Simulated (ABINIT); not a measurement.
Input of an ABINIT 10.8.3 (patched build) run:

Contents of run.abi:

```
# Datasets: ground state, then fixed potential
ndtset 2

# Pseudopotentials
pp_dirpath "./"
pseudos "Bi.LDA_PW-JTH.xml, La.LDA_PW-JTH.xml"

# Structure
acell 3*1.0 Angstrom
rprim
     0.0000000000     3.2825000000     3.2825000000
     3.2825000000     0.0000000000     3.2825000000
     3.2825000000     3.2825000000     0.0000000000
ntypat 2
znucl 83 57
natom 2
typat 1 2
xcart
     3.2825000000     3.2825000000     3.2825000000
     0.0000000000     0.0000000000     0.0000000000 Angstrom

# Plane-wave basis
ecut 25.0
pawecutdg 47.0

# Exchange and correlation
ixc 2

# Bands and occupations
occopt 3
tsmear 0.00183747

# SCF cycle
nstep 100

# Output
iomode 3
prtwf 0
prteig 0
prtebands 0
enunit 1
prtden1 1

# Dataset 1
kptopt1 1
ngkpt1 7 7 7
nshiftk1 1
shiftk1 0.0 0.0 0.0
nband1 20
tolvrs1 1.0e-9

# Dataset 2: bands along G-X-W-K-G-L-U-W-L-K
iscf2 -2
getden2 1
nband2 24
nbdbuf2 2
tolwfr2 1.0e-12
kptopt2 -9
ndivsm2 6
prteig2 1
kptbounds2
     0.0000000000     0.0000000000     0.0000000000
     0.5000000000     0.0000000000     0.5000000000
     0.5000000000     0.2500000000     0.7500000000
     0.3750000000     0.3750000000     0.7500000000
     0.0000000000     0.0000000000     0.0000000000
     0.5000000000     0.5000000000     0.5000000000
     0.6250000000     0.2500000000     0.6250000000
     0.5000000000     0.2500000000     0.7500000000
     0.5000000000     0.5000000000     0.5000000000
     0.3750000000     0.3750000000     0.7500000000
```

Potentials or basis: JTH PAW LDA v2.0.

Run with:

```console
$ abinit run.abi > log 2>&1
```

Task: Estimate the band gap on the k mesh.

Result: None (metal or under the smearing width).

Levels at the corners of the path, in eV from the Fermi level:
| point | band 10 | band 11 | band 12 | band 13 | band 14 | band 15 | band 16 | band 17 |
| --- | --- | --- | --- | --- | --- | --- | --- | --- |
| Γ | -10.50 | 0.30 | 0.30 | 0.30 | 1.27 | 1.27 | 1.27 | 1.79 |
| X | -10.08 | -1.53 | -0.22 | -0.22 | -0.19 | 1.95 | 1.98 | 2.02 |
| W | -9.83 | -1.74 | -1.39 | -1.39 | 1.63 | 1.63 | 1.99 | 1.99 |
| K | -9.85 | -1.85 | -1.50 | -0.95 | 1.01 | 1.91 | 1.93 | 2.01 |
| Γ | -10.50 | 0.30 | 0.30 | 0.30 | 1.27 | 1.27 | 1.27 | 1.79 |
| L | -9.44 | -3.26 | -1.60 | -1.60 | 1.72 | 1.92 | 1.92 | 2.09 |
| U | -9.85 | -1.85 | -1.50 | -0.95 | 1.01 | 1.91 | 1.93 | 2.01 |
| W | -9.83 | -1.74 | -1.39 | -1.39 | 1.63 | 1.63 | 1.99 | 1.99 |
| L | -9.44 | -3.26 | -1.60 | -1.60 | 1.72 | 1.92 | 1.92 | 2.09 |
| K | -9.85 | -1.85 | -1.50 | -0.95 | 1.01 | 1.91 | 1.93 | 2.01 |

Caveat: spin-orbit coupling is left out, which moves the levels of the heavy elements.

Time and hardware: the LDA-PZ band structure behind this (2 atoms in its input) took 6.1 min of wall time on one thread of Arm Neoverse V1. The host was shared with other jobs.
